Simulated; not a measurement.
A run of the program is set up as follows.

The input input.yaml:

```yaml
crystal:
  lattice:
    - [3.861, 0.0, 0.0]
    - [-1.9305, 3.343724084, 0.0]
    - [0.0, 0.0, 5.297]
  atoms:
    - { symbol: Te, position: [0.6666666667, 0.3333333333, 0.75] }
    - { symbol: Te, position: [0.3333333333, 0.6666666667, 0.25] }
    - { symbol: Ni, position: [0.0, 0.0, 0.0], spin: 1.0 }
hamiltonian:
  xc: pbe
  pseudopotentials: { kind: paw }
magnetization:
  spin_polarized: true
kpoints:
  mp_grid: { grid: [8, 8, 5] }
  band_path:
    path:
      - [[0.0, 0.0, 0.0], [0.5, 0.0, 0.0], [0.3333333333, 0.3333333333, 0.0], [0.0, 0.0, 0.0], [0.0, 0.0, 0.5], [0.5, 0.0, 0.5], [0.3333333333, 0.3333333333, 0.5], [0.0, 0.0, 0.5]]
      - [[0.5, 0.0, 0.5], [0.5, 0.0, 0.0]]
      - [[0.3333333333, 0.3333333333, 0.0], [0.3333333333, 0.3333333333, 0.5]]
    npoints: 14
scf:
  occupations: { method: fermi_dirac, width: 0.05 }
  n_extra_bands: 7
output:
  forces: true
  stress: true
  eigenvalues: true
  fatbands: false
```

Potentials or basis: built-in PAW.

The run is started by

```bash
$ dft run input.yaml --threads 2 --pin off --max-ram 5632MiB --backend cpu --events-out ev --progress --plain --runs-dir out
```

(1) What does it give for the absolute moment?

(2) Estimate the band gap on the k mesh.

(3) Estimate the pressure.

Results:

(1) 0.00 μB per cell.

(2) none (metal or under the smearing width).

(3) 1.0 GPa.

Caveat: spin-orbit coupling is left out, which moves the levels of the heavy elements; the starting moments weren't kept.

Run time: the PBE band structure behind this (3 atoms in its input) took 7.4 s on 2 threads of Intel Xeon 6975P-C (Granite Rapids), with a peak memory of 0.54 GiB. The host was shared with other jobs. The program was a development build.
